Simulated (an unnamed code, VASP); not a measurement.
# ZnS: VASP beside the unnamed code, part 2 of 2

Aim: how closely do two programs agree when they are given the same cell, functional and k mesh? The cell is taken from a series of runs on this material, whose earlier steps may have relaxed, scaled, displaced or heated it; both programs get it as it stands.

VASP 6.6.1 and the unnamed code.

So far: The structure; VASP: zone-centre phonons, LDA.

### 3. The unnamed code: zone-centre phonons, LDA

Level of this step: the unnamed code beside VASP: Kohn-Sham DFT, plane waves, LDA (unnamed code).

The unnamed code runs on its PAW soft_1 files.

The same cell, functional (in two slightly different forms) and mesh now go to the unnamed code, which takes its cutoff from its data sets.

Input file input.yaml:

```yaml
crystal:
  lattice:
    - [0.0, 2.7013249293, 2.5822471564]
    - [2.7013249293, 0.0, 2.5822471564]
    - [2.7013249293, 2.7013249293, 0.0]
  atoms:
    - { symbol: S, position: [0.0, 0.0, 0.0] }
    - { symbol: Zn, position: [0.75, 0.75, 0.75] }
kpoints:
  mp_grid: { grid: [12, 12, 12] }
hamiltonian:
  xc: lda
  pseudopotentials: { kind: paw, paw: { folder: soft_1 }, xc_functional: pbe }
scf:
  occupations: { method: fixed }
output:
  eigenvalues: true
phonons:
  method: dfpt
  dielectric: true
  rigid_motions: translations
```

Launch:

```
> dft run input.yaml --threads 4 --pin off --max-ram 10240MiB --backend cpu --events-out ev --progress --plain --runs-dir out
```

Numbers of over 12 decimals in the logs are rounded to 6 here.

What it wrote:

```text
Engine: dft, aarch64-unknown-linux-gnu
Pseudopotentials: kind: paw
Pseudopotential: S, paw, valence charge 6, recommended cutoff 420 eV (normal), soft_1/S.paw
Pseudopotential: Zn, paw, valence charge 12, recommended cutoff 420 eV (normal), soft_1/Zn.paw
Functional definition: SPW92
  exchange = slater_x
  correlation = pw_c
Crystal: 2 atoms, lattice volume = 37.686 Å³
Basis set: ecut = 420 eV, 733 PW (Γ), exchange–correlation on 54×54×54 points (8 copies of the dense FFT grid, shifted against one another)
Bands: 13, of which v1, the nominal top of the filled ones, is band 9 counted from 1 (8 counted from 0)
Symmetry: 8 space group operations
k-points: 868 of 1728 (irreducible under 1 space group operation, time reversal used)
Non-local potential: S, projectors of the file, l = 0: 2, l = 1: 2, l = 2: 1
Non-local potential: Zn, projectors of the file, l = 0: 2, l = 1: 2, l = 2: 3, l = 3: 1
PAW form: soft (Blöchl's): semilocal exchange-correlation on the pseudo side does not see the compensation charge
PAW frozen core: S, regenerated for the run's functional, and the local potential with it (the file was generated under x = pbe(κ = 0.804, μ = 0.219515), c = pbe(β = 0.066725))
PAW frozen core: Zn, regenerated for the run's functional, and the local potential with it (the file was generated under x = pbe(κ = 0.804, μ = 0.219515), c = pbe(β = 0.066725))
PAW one-centre angular grid: S, 110 points (default); XC on 64 Gauss nodes
PAW one-centre angular grid: Zn, 590 points (default); XC on 64 Gauss nodes
Initial density: superposition of atomic densities (chi_scale 0.1, normalization cell, long waves kept (reshape's long-wave potential 0.00 eV rms))
Initial wavefunctions: pseudopotential atomic-orbital guess
Functional: x = slater, c = lda
SCF iter   1: F=—  HF=-4117.536813 eV  |F-HF|=—  |Δ(HF+E_count)|=         —  Δρ=3.82e-2  dr2=3.38e-1  ethr=3.10e-3  ⟨swp⟩=5.1  Hψ=67735  notcnv=0  defer=1691
preconditioner: auto → none  [insulator: Δε(μ)=2.204 eV  Ē_g=12.716 eV  n_scr=12 (ndim 8)  ℏωp=25.7 eV  f_vac=0.000  ε∞_Penn≈5.1]
SCF iter   2: F=—  HF=-4117.450044 eV  |F-HF|=—  |Δ(HF+E_count)|=   8.68e-2  Δρ=1.45e-2  dr2=4.12e-2  ethr=1.88e-3  ⟨swp⟩=2.0  Hψ=26558  notcnv=0  defer=1702
SCF iter   3: F=—  HF=-4117.438470 eV  |F-HF|=—  |Δ(HF+E_count)|=   1.16e-2  Δρ=9.69e-3  dr2=1.73e-2  ethr=2.29e-4  ⟨swp⟩=2.0  Hψ=19982  notcnv=0  defer=1718
SCF iter   4: F=—  HF=-4117.433828 eV  |F-HF|=—  |Δ(HF+E_count)|=   4.64e-3  Δρ=2.28e-3  dr2=1.30e-3  ethr=9.61e-5  ⟨swp⟩=2.0  Hψ=26909  notcnv=0  defer=1734
SCF iter   5: F=—  HF=-4117.433666 eV  |F-HF|=—  |Δ(HF+E_count)|=   1.61e-4  Δρ=6.20e-4  dr2=8.20e-5  ethr=7.20e-6  ⟨swp⟩=2.1  Hψ=19028  notcnv=0  defer=1735
SCF iter   6: F=—  HF=-4117.433680 eV  |F-HF|=—  |Δ(HF+E_count)|=   1.43e-5  Δρ=1.19e-4  dr2=2.36e-6  ethr=4.55e-7  ⟨swp⟩=2.4  Hψ=19177  notcnv=0  defer=1
SCF iter   7: F=—  HF=-4117.433680 eV  |F-HF|=—  |Δ(HF+E_count)|=   4.26e-7  Δρ=1.75e-5  dr2=5.49e-8  ethr=1.31e-8  ⟨swp⟩=2.0  Hψ=16981  notcnv=0
SCF iter   8: F=—  HF=-4117.433680 eV  |F-HF|=—  |Δ(HF+E_count)|=   8.82e-8  Δρ=1.15e-6  dr2=2.60e-10  ethr=3.05e-10  ⟨swp⟩=2.0  Hψ=18303  notcnv=0
SCF iter   9: F=-4117.433680 eV  HF=-4117.433680 eV  |F-HF|=3.73e-11  |Δ(HF+E_count)|=  2.08e-10  Δρ=2.64e-7  dr2=1.17e-11  ethr=1.00e-12  ⟨swp⟩=8.0  Hψ=77684  notcnv=0
SCF 1 converged in 9 iterations: F = -4117.433680 eV  dr2 = 1.17e-11
  greatest PAW one-centre occupation: 0.983 electrons in one spin orbital (limit 2), on the Zn atom at site 1 (counted from 0), in its partial waves of l = 2
NSCF: frozen V_eff on 3 k-points
DFPT response loops at Γ: preconditioner auto → none (the input reference at scf.mixing.eps_inf says where Resta's filter doesn't serve); β = 0.50; Broyden in place of MSR1
── the response to a field inside a basis, on 12×12×12 k-points: an SCF that follows is theirs, and a resumed run solves both again ──
Bands: 10, of which v1, the nominal top of the filled ones, is band 9 counted from 1 (8 counted from 0)
k-points: 468 of 1728 (irreducible under 2 space group operations, time reversal used)
Initial density: handed on by an earlier stage of this run
Initial wavefunctions: pseudopotential atomic-orbital guess (no wavefunctions were taken with the density)
Eigensolver: Dense (468 Hₖ)
SCF iter   1: F=—  HF=-4117.434131 eV  |F-HF|=—  |Δ(HF+E_count)|=         —  Δρ=2.51e-4  dr2=5.49e-6  ethr=1.00e-1
preconditioner: auto → none  [insulator: Δε(μ)=2.152 eV  Ē_g=10.008 eV  n_scr=12 (ndim 8)  ℏωp=25.7 eV  f_vac=0.013  ε∞_Penn≈7.6]
SCF iter   2: F=—  HF=-4117.434131 eV  |F-HF|=—  |Δ(HF+E_count)|=   3.74e-7  Δρ=2.21e-4  dr2=7.09e-6  ethr=3.05e-8
SCF iter   3: F=—  HF=-4117.434135 eV  |F-HF|=—  |Δ(HF+E_count)|=   4.16e-6  Δρ=2.04e-4  dr2=9.06e-6  ethr=3.05e-8
SCF iter   4: F=-4117.434131 eV  HF=-4117.434131 eV  |F-HF|=1.96e-9  |Δ(HF+E_count)|=   4.30e-6  Δρ=7.49e-6  dr2=8.08e-9  ethr=3.05e-8
SCF 1 converged in 4 iterations: F = -4117.434131 eV  dr2 = 8.08e-9
DFPT response loops at Γ: mixed as the last ones told, above
SCF converged after 9 iterations
Free energy (F): -4117.433680 eV
Harris-Foulkes:  -4117.433680 eV  (|F-HF|=3.73e-11)
Internal energy: -4117.433680 eV  (E = F + TS)
E sigma→0 (E₀):  -4117.433680 eV
Fermi energy:    6.199103 eV
--- Per-component energies (eV) ---
  E_band       = 5.970795
  E_kinetic    = 255.312970
  E_local      = -2241.792204  (includes V_loc(G=0)·N_el)
  E_nonlocal   = 857.514527
  E_hartree    = 851.365005
  E_xc         = -166.596853
  E_vxc        = -135.410710  (∫ρ·V_xc dr)
  E_paw        = -2401.952107  (= ΣΔE_a)
  E_vpaw       = -432.383355  (= ΣTr[D̂ρ^β])
  E_aug_tail   = -0.000262  (compensation charges beyond the density's cutoff)
  E_ewald      = -1272.995097
  E_core_change = 1.710341  (= ΣΔE_core)
  E_smearing   = -0.000000  (= −TS)
  E_closure    = 0.000000  (closes the sum)
  Σ components = -4117.433680   (vs F -4117.433680, Δ=0.00e0)
--- Band table (eV; the first three rows and the last of 868) ---
  k-point 0: bands = [... 5 lower, -0.0326, 6.0461, 6.0461, 6.1991, 8.1481, 12.2954, 12.2954, 12.3030]
  k-point 1: bands = [... 5 lower, -0.0344, 5.4569, 5.9641, 6.0843, 8.6403, 12.2091, 12.4179, 12.4500]
  k-point 2: bands = [... 5 lower, -0.0377, 4.2987, 5.7538, 5.9005, 9.2753, 12.2698, 12.6809, 12.7968]
  k-point 867: bands = [... 5 lower, 0.1755, 0.4244, 5.0279, 5.2802, 9.2416, 12.6327, 13.0754, 14.8908]
--- Phonons (Γ-DFPT): 4 representative perturbations + reference, on 868 of 1728 k-points (Σ response iterations 12) ---
  k mesh reduced under 1 symmetry operation, with k and −k counted as one. Each operation leaves every solved perturbation unchanged. A smaller set is not considered because the run solves the response to a homogeneous field
  ASR residual: 2.225e-4 → 0.000e0 eV/Å²; symmetrization residual: 3.416e-6 eV/Å²
  ASR residual per site (eV/Å²): 2.54e-5 2.23e-4
  Γ frequencies (cm⁻¹): 0.00 0.00 0.00 278.96 284.66 284.66
  ε∞ (high-frequency dielectric tensor):
        6.259749    -0.000000    -0.000000
       -0.000000     6.259749    -0.000000
       -0.000000    -0.000000     6.074232
  ε⁰ (static dielectric tensor: ions relaxed, cell fixed):
        9.139896    -0.000000    -0.000000
       -0.000000     9.139896    -0.000000
       -0.000000    -0.000000     8.731367
  ε⁰ − ε∞ (ionic part):
        2.880147    -0.000000    -0.000000
       -0.000000     2.880147    -0.000000
       -0.000000    -0.000000     2.657136
  softest optical mode at Γ: 278.96 cm⁻¹; the repairs (sum rule, projections) moved no ω² at Γ by more than (1.05 cm⁻¹)²
  Born effective charges Z* (e; rows j = field, columns β = displacement):
    site 0:
        -1.96089    0.00000    0.00000
         0.00000   -1.96089   -0.00000
         0.00000    0.00000   -1.84572
    site 1:
         1.96089   -0.00000   -0.00000
        -0.00000    1.96089    0.00000
        -0.00000   -0.00000    1.84572
  Z* charge neutrality: 2.002e-4 e pre-enforcement
  solved inside a basis spanned on kpoints, on 12×12×12 k-points, its susceptibility summed on 16×16×16: ε∞ is read to err by 1.6e-2, Z* by 1.3e-2 e (field_mesh: kpoints solves on kpoints); Z* is corrected for what the basis lacks
  optical modes at Γ without the LO–TO term, one row a degenerate level:
      ω (cm⁻¹)  modes    IR ((D/Å)²/amu)
        278.96      1             3.6536
        284.66      2             8.2476
  optical modes at Γ + LO–TO along q̂ = [1.0000, 0.0000, 0.0000]:
      ω (cm⁻¹)  modes    IR ((D/Å)²/amu)
        278.96      1             3.6536
        284.66      1             4.1238
        343.97      1             4.1238
  optical modes at Γ + LO–TO along q̂ = [0.0000, 1.0000, 0.0000]:
      ω (cm⁻¹)  modes    IR ((D/Å)²/amu)
        278.96      1             3.6536
        284.66      1             4.1238
        343.97      1             4.1238
  optical modes at Γ + LO–TO along q̂ = [0.0000, 0.0000, 1.0000]:
      ω (cm⁻¹)  modes    IR ((D/Å)²/amu)
        284.66      2             8.2476
        334.46      1             3.6536
```

Elapsed: 93 s, on 4 threads of Arm Neoverse V2, shared host; peak memory 1.8 GiB.

### 4. Differences

Known differences besides the potentials themselves: fixed occupations in the unnamed code, narrow Gaussian smearing in VASP; VASP's response is taken on the typed mesh, the unnamed code refines its own for the field response alone; the cutoff is 420 eV in the unnamed code and 500 eV in VASP; VASP's log shows a relativistic correction to its local exchange, the unnamed code's none. Total energies have different zeros and are not compared.

The two programs side by side:

```csv
quantity,unnamed code,VASP,difference
ε∞ xx,6.26,6.21,+0.86 %
ε∞ yy,6.26,6.21,+0.86 %
ε∞ zz,6.07,6.03,+0.77 %
Born charge of S1 (mean of the diagonal) (e),-1.92,-1.93,+0.01
Born charge of Zn2 (mean of the diagonal) (e),1.92,1.93,-0.01
optical mode 1 (cm⁻¹),279.0,280.4,-0.50 %
optical mode 2 to 3 (cm⁻¹),284.7,285.9,-0.42 %
```

Modes are paired by rising frequency, not by their patterns, so a pair may set unlike modes beside each other; they are those without the splitting of longitudinal modes.

### 5. Outcome

```yaml
r_m_s_difference_of_the_optical_zone_centre_modes_each_program_s_sorted_by_frequency_zone_centre_phonons_lda: 1.3 cm⁻¹
difference_in_eps_infinity_xx_zone_centre_phonons_lda: +0.9 %
```

The r.m.s. difference of the optical zone-centre modes, each program's sorted by frequency is 1.3 cm⁻¹ (zone-centre phonons, LDA). Among the rows given in per cent, the largest difference of the zone-centre phonons, LDA pair is in ε∞ xx, +0.9 %. Such differences can come from data sets, numerical settings and the points named under the comparisons, not from the functional's error against experiment.

[Lines on the potential files, build, host, timing and source positions are cut from VASP's logs without a mark.]

[Logs are printed without paths, hosts, clocks, repeated set-up lines and the standing remarks that a program may print on its own settings, such as how far it seeks lower states.]

[Hosts, paths, dates, database ids (printed as entryN), source tags and the programs' standing remarks are cut or masked in the printed files.]

[VASP runs that did not converge can be left out without a line of their own.]
